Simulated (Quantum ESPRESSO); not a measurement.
# TiRh (Pm-3m) in Quantum ESPRESSO: settings compared, part 2 of 2

Quantum ESPRESSO 7.5. Earlier steps stand in the parts before.

### Step 3. Phonons, PBEsol

Input file pw.in:

```
&CONTROL
  calculation = 'scf'
  prefix = 'pwscf'
  outdir = './tmp'
  pseudo_dir = './pseudo'
  tprnfor = .true.
  tstress = .true.
  disk_io = 'low'
/
&SYSTEM
  ibrav = 0
  nat = 2
  ntyp = 2
  ecutwfc = 45
  ecutrho = 360
  nbnd = 21
  occupations = 'smearing'
  smearing = 'mv'
  degauss = 0.01469973
/
&ELECTRONS
  conv_thr = 4d-10
  electron_maxstep = 120
  mixing_beta = 0.5
/
ATOMIC_SPECIES
Rh   102.9055 rh_pbesol_v1.4.uspp.F.UPF
Ti    47.8670 ti_pbesol_v1.4.uspp.F.UPF
CELL_PARAMETERS angstrom
   3.1152020000    0.0000000000    0.0000000000
   0.0000000000    3.1152020000    0.0000000000
   0.0000000000    0.0000000000    3.1152020000
ATOMIC_POSITIONS crystal
Rh     0.0000000000    0.0000000000    0.0000000000
Ti     0.5000000000    0.5000000000    0.5000000000
K_POINTS automatic
6 6 6 0 0 0
```

Input file relax.in:

```
&CONTROL
  calculation = 'vc-relax'
  prefix = 'pwscf'
  outdir = './tmp'
  pseudo_dir = './pseudo'
  tprnfor = .true.
  tstress = .true.
  disk_io = 'low'
  nstep = 40
  forc_conv_thr = 0.0001
  etot_conv_thr = 1d-06
/
&SYSTEM
  ibrav = 0
  nat = 2
  ntyp = 2
  ecutwfc = 45
  ecutrho = 360
  nbnd = 21
  occupations = 'smearing'
  smearing = 'mv'
  degauss = 0.01469973
/
&ELECTRONS
  conv_thr = 4d-10
  electron_maxstep = 120
  mixing_beta = 0.5
/
&IONS
  ion_dynamics = 'bfgs'
/
&CELL
  cell_dynamics = 'bfgs'
  press = 0
  press_conv_thr = 0.2
/
ATOMIC_SPECIES
Rh   102.9055 rh_pbesol_v1.4.uspp.F.UPF
Ti    47.8670 ti_pbesol_v1.4.uspp.F.UPF
CELL_PARAMETERS angstrom
   3.1152020000    0.0000000000    0.0000000000
   0.0000000000    3.1152020000    0.0000000000
   0.0000000000    0.0000000000    3.1152020000
ATOMIC_POSITIONS crystal
Rh     0.0000000000    0.0000000000    0.0000000000
Ti     0.5000000000    0.5000000000    0.5000000000
K_POINTS automatic
6 6 6 0 0 0
```

Input file scf2.in:

```
&CONTROL
  calculation = 'scf'
  prefix = 'pwscf'
  outdir = './tmp'
  pseudo_dir = './pseudo'
  tprnfor = .true.
  tstress = .true.
  disk_io = 'low'
/
&SYSTEM
  ibrav = 0
  nat = 2
  ntyp = 2
  ecutwfc = 45
  ecutrho = 360
  nbnd = 21
  occupations = 'smearing'
  smearing = 'mv'
  degauss = 0.01469973
/
&ELECTRONS
  conv_thr = 1d-13
  electron_maxstep = 120
  mixing_beta = 0.5
  startingpot = 'file'
  startingwfc = 'file'
/
ATOMIC_SPECIES
Rh   102.9055 rh_pbesol_v1.4.uspp.F.UPF
Ti    47.8670 ti_pbesol_v1.4.uspp.F.UPF
CELL_PARAMETERS angstrom
   3.0731803499    0.0000000000    0.0000000000
   0.0000000000    3.0731803499    0.0000000000
   0.0000000000    0.0000000000    3.0731803499
ATOMIC_POSITIONS crystal
Rh     0.0000000000    0.0000000000    0.0000000000
Ti     0.5000000000    0.5000000000    0.5000000000
K_POINTS automatic
6 6 6 0 0 0
```

Input file ph.in:

```
phonons of TiRh
&INPUTPH
  prefix = 'pwscf'
  outdir = './tmp'
  tr2_ph = 1d-18
  fildyn = 'dyn'
  niter_ph = 90
  alpha_mix(1) = 0.4
/
0.0000000000 0.0000000000 0.0000000000
```

Input file dynmat.in:

```
&INPUT
  fildyn = 'dyn'
  asr = 'crystal'
  filout = 'dynmat.disp'
  fileig = 'dynmat.eig'
/
```

Potentials or basis: GBRV 1.5 PBEsol.

The run is started by

```console
OMP_NUM_THREADS=1 pw.x -in pw.in > pw.out
OMP_NUM_THREADS=1 pw.x -in relax.in > relax.out
OMP_NUM_THREADS=1 pw.x -in scf2.in > scf2.out
OMP_NUM_THREADS=1 ph.x -in ph.in > ph.out
OMP_NUM_THREADS=1 dynmat.x -in dynmat.in > dynmat.out
```

pw.out:

```text
This program is part of the open-source Quantum ESPRESSO suite
     for quantum simulation of materials; please cite
[... 9 lines left out ...]
     --------------------
     sticks:   dense  smooth     PW     G-vecs:    dense   smooth      PW
     Sum         989     497    161                23583     8385    1551

     Using Slab Decomposition

     bravais-lattice index     =            0
     lattice parameter (alat)  =       5.8869  a.u.
     unit-cell volume          =     204.0118 (a.u.)^3
     number of atoms/cell      =            2
     number of atomic types    =            2
     number of electrons       =        27.00
     number of Kohn-Sham states=           21
     kinetic-energy cutoff     =      45.0000  Ry
     charge density cutoff     =     360.0000  Ry
     scf convergence threshold =      4.0E-10
     mixing beta               =       0.5000
     number of iterations used =            8  plain     mixing
     Exchange-correlation= SLA  PW   PSX  PSC
                           (   1   4  10   8   0   0   0)

     celldm(1)=   5.886879  celldm(2)=   0.000000  celldm(3)=   0.000000
     celldm(4)=   0.000000  celldm(5)=   0.000000  celldm(6)=   0.000000

     crystal axes: (cart. coord. in units of alat)
               a(1) = (   1.000000   0.000000   0.000000 )
               a(2) = (   0.000000   1.000000   0.000000 )
               a(3) = (   0.000000   0.000000   1.000000 )

     reciprocal axes: (cart. coord. in units 2 pi/alat)
               b(1) = (  1.000000  0.000000  0.000000 )
               b(2) = (  0.000000  1.000000  0.000000 )
               b(3) = (  0.000000  0.000000  1.000000 )

     PseudoPot. # 1 for Rh read from file:
     rh_pbesol_v1.4.uspp.F.UPF
     Pseudo is Ultrasoft + core correction, Zval = 15.0
     Generated by new atomic code, or converted to UPF format
     Using radial grid of  969 points,  7 beta functions with:
                l(1) =   0
                l(2) =   0
                l(3) =   1
                l(4) =   1
                l(5) =   2
                l(6) =   2
                l(7) =   2
     Q(r) pseudized with  8 coefficients,  rinner =    1.200   1.200   1.200
                                                       1.200   1.200

     PseudoPot. # 2 for Ti read from file:
     ti_pbesol_v1.4.uspp.F.UPF
     Pseudo is Ultrasoft + core correction, Zval = 12.0
     Generated by new atomic code, or converted to UPF format
     Using radial grid of  851 points,  6 beta functions with:
                l(1) =   0
                l(2) =   0
                l(3) =   1
                l(4) =   1
                l(5) =   2
                l(6) =   2
     Q(r) pseudized with  6 coefficients,  rinner =    1.000   1.000   1.000
                                                       1.000   1.000

     atomic species   valence    mass     pseudopotential
     Rh               15.00   102.90550     Rh( 1.00)
     Ti               12.00    47.86700     Ti( 1.00)

     48 Sym. Ops., with inversion, found

   Cartesian axes

     site n.     atom                  positions (alat units)
         1        Rh     tau(   1) = (   0.0000000   0.0000000   0.0000000  )
         2        Ti     tau(   2) = (   0.5000000   0.5000000   0.5000000  )

     number of k points=    20  Marzari-Vanderbilt smearing, width (Ry)=  0.0147
                       cart. coord. in units 2pi/alat
        k(    1) = (   0.0000000   0.0000000   0.0000000), wk =   0.0092593
        k(    2) = (   0.0000000   0.0000000   0.1666667), wk =   0.0555556
        k(    3) = (   0.0000000   0.0000000   0.3333333), wk =   0.0555556
        k(    4) = (   0.0000000   0.0000000  -0.5000000), wk =   0.0277778
        k(    5) = (   0.0000000   0.1666667   0.1666667), wk =   0.1111111
        k(    6) = (   0.0000000   0.1666667   0.3333333), wk =   0.2222222
[... 12 lines left out ...]
        k(   19) = (   0.3333333  -0.5000000  -0.5000000), wk =   0.0555556
        k(   20) = (  -0.5000000  -0.5000000  -0.5000000), wk =   0.0092593

     Dense  grid:    23583 G-vectors     FFT dimensions: (  36,  36,  36)

     Smooth grid:     8385 G-vectors     FFT dimensions: (  25,  25,  25)

     Check: negative core charge=   -0.000008

     Initial potential from superposition of free atoms

     starting charge      25.4999, renormalised to      27.0000

     negative rho (up, down):  5.775E-02 0.000E+00
     Starting wfcs are   22 randomized atomic wfcs

     Self-consistent Calculation

     iteration #  1     ecut=    45.00 Ry     beta= 0.50
     Davidson diagonalization with overlap
     ethr =  1.00E-02,  avg # of iterations =  2.5

     negative rho (up, down):  6.363E-02 0.000E+00
[... 157 lines left out ...]
     iteration # 19     ecut=    45.00 Ry     beta= 0.50
     Davidson diagonalization with overlap
     ethr =  6.84E-11,  avg # of iterations =  1.2

     negative rho (up, down):  5.736E-02 0.000E+00

     End of self-consistent calculation

          k = 0.0000 0.0000 0.0000 (  1021 PWs)   bands (ev):

   -39.6649 -28.9792 -28.9792 -28.9792 -15.9024 -15.9024 -15.9024  10.2201
    12.5943  12.5943  15.4072  15.4072  15.4072  18.4862  18.4862  20.1423
    20.1423  20.1423  26.2441  26.2441  26.2441
[... 105 lines left out ...]
   -39.6153 -29.0492 -29.0492 -29.0251 -16.0665 -16.0665 -16.0201  13.4081
    13.8257  13.8257  14.6777  16.3068  16.3068  16.9510  17.4823  19.6983
    20.0711  24.3157  24.3157  25.5339  26.6919

          k =-0.5000-0.5000-0.5000 (  1064 PWs)   bands (ev):

   -39.6107 -29.0459 -29.0459 -29.0459 -16.0672 -16.0672 -16.0672  13.7375
    13.7375  13.7375  15.9113  15.9113  15.9113  16.9667  16.9667  20.0879
    20.0879  25.7302  27.0391  27.0392  27.0392

     the Fermi energy is    17.6638 ev

!    total energy              =    -290.41112042 Ry
     estimated scf accuracy    <          3.1E-10 Ry
     smearing contrib. (-TS)   =      -0.00044197 Ry
     internal energy E=F+TS    =    -290.41067846 Ry

     The total energy is F=E-TS. E is the sum of the following terms:
     one-electron contribution =     -65.72970610 Ry
     hartree contribution      =      49.84509824 Ry
     xc contribution           =     -47.63847714 Ry
     ewald contribution        =    -226.88759345 Ry

     convergence has been achieved in  19 iterations

     negative rho (up, down):  5.736E-02 0.000E+00

     Forces acting on atoms (cartesian axes, Ry/au):

     atom    1 type  1   force =     0.00000000    0.00000000    0.00000000
     atom    2 type  2   force =     0.00000000    0.00000000    0.00000000

     Total force =     0.000000     Total SCF correction =     0.000000

     Computing stress (Cartesian axis) and pressure

     negative rho (up, down):  5.736E-02 0.000E+00
          total   stress  (Ry/bohr**3)                   (kbar)     P=      -77.90
  -0.00052953   0.00000000   0.00000000          -77.90        0.00        0.00
   0.00000000  -0.00052953   0.00000000            0.00      -77.90        0.00
   0.00000000   0.00000000  -0.00052953            0.00        0.00      -77.90

=------------------------------------------------------------------------------=
   JOB DONE.
=------------------------------------------------------------------------------=
```

relax.out:

```text
This program is part of the open-source Quantum ESPRESSO suite
     for quantum simulation of materials; please cite
[... 9 lines left out ...]
     --------------------
     sticks:   dense  smooth     PW     G-vecs:    dense   smooth      PW
     Sum         989     497    161                23583     8385    1551
[... 1385 lines left out ...]
  -0.00000110   0.00000000   0.00000000           -0.16        0.00        0.00
   0.00000000  -0.00000110   0.00000000            0.00       -0.16        0.00
   0.00000000   0.00000000  -0.00000110            0.00        0.00       -0.16

=------------------------------------------------------------------------------=
   JOB DONE.
=------------------------------------------------------------------------------=
```

scf2.out:

```text
This program is part of the open-source Quantum ESPRESSO suite
     for quantum simulation of materials; please cite
[... 9 lines left out ...]
     --------------------
     sticks:   dense  smooth     PW     G-vecs:    dense   smooth      PW
     Sum         973     489    149                22647     8025    1419
[... 288 lines left out ...]
  -0.00000111   0.00000000   0.00000000           -0.16        0.00        0.00
   0.00000000  -0.00000111   0.00000000            0.00       -0.16        0.00
   0.00000000   0.00000000  -0.00000111            0.00        0.00       -0.16

=------------------------------------------------------------------------------=
   JOB DONE.
=------------------------------------------------------------------------------=
```

Wall time 3 min (1 thread of Arm Neoverse V1, shared host); peak memory 0.16 GiB.

What came out:

```
Free energy                            : -3951.2748 eV
Relaxed volume                         : 14.51 Å³/atom
Relaxed cell                           : a = 3.073 Å, b = 3.073 Å, c = 3.073 Å, α = 90.00°, β = 90.00°, γ = 90.00°
Space group after relaxing (to 0.05 Å) : Pm-3m (No. 221)
Pressure after relaxing                : 0.0 GPa
Band gap on the k mesh                 : none (metal or under the smearing width)
Highest phonon frequency at Γ          : 190 cm⁻¹
```

The path:
```csv
step,energy change (eV),largest force (eV/Å),pressure (GPa),volume (Å³)
1,0.0000,0.0000,-7.79,30.23
2,-0.0304,0.0000,-0.15,29.05
3,-0.0304,0.0000,0.00,29.02
```

Final structure:
```yaml
crystal:
  lattice:
    - [3.07318, 0.00000, 0.00000]
    - [0.00000, 3.07318, 0.00000]
    - [0.00000, 0.00000, 3.07318]
  atoms:
    - { symbol: Rh, position: [0.00000, 0.00000, 0.00000] }
    - { symbol: Ti, position: [0.50000, 0.50000, 0.50000] }
```

Levels at points of the mesh, in eV from the Fermi level:
| k point | band 10 | band 11 | band 12 | band 13 | band 14 | band 15 | band 16 | band 17 |
| --- | --- | --- | --- | --- | --- | --- | --- | --- |
| (0.00, 0.00, 0.00) | -5.38 | -2.38 | -2.38 | -2.38 | 0.86 | 0.86 | 2.62 | 2.62 |
| (0.00, 0.00, -0.50) | -3.60 | -2.68 | -2.68 | -1.69 | -1.16 | 0.33 | 0.33 | 0.63 |
| (0.00, -0.50, -0.50) | -3.74 | -3.74 | -0.79 | 0.01 | 0.78 | 0.78 | 1.28 | 2.49 |
| (-0.50, -0.50, -0.50) | -4.11 | -1.86 | -1.86 | -1.86 | -0.72 | -0.72 | 2.56 | 2.56 |

Phonon frequencies in cm⁻¹ (negative: imaginary):
```tsv
q point	frequencies
(0.000, 0.000, 0.000)	-10 -10 -10 190 190 190
```

Optical modes at Γ, degenerate ones joined:
```tsv
cm⁻¹	components	symmetry	active in
190	3	T1u	IR
```

Caveat: the k mesh is coarse; the mesh is thin for the phonons of a metal.
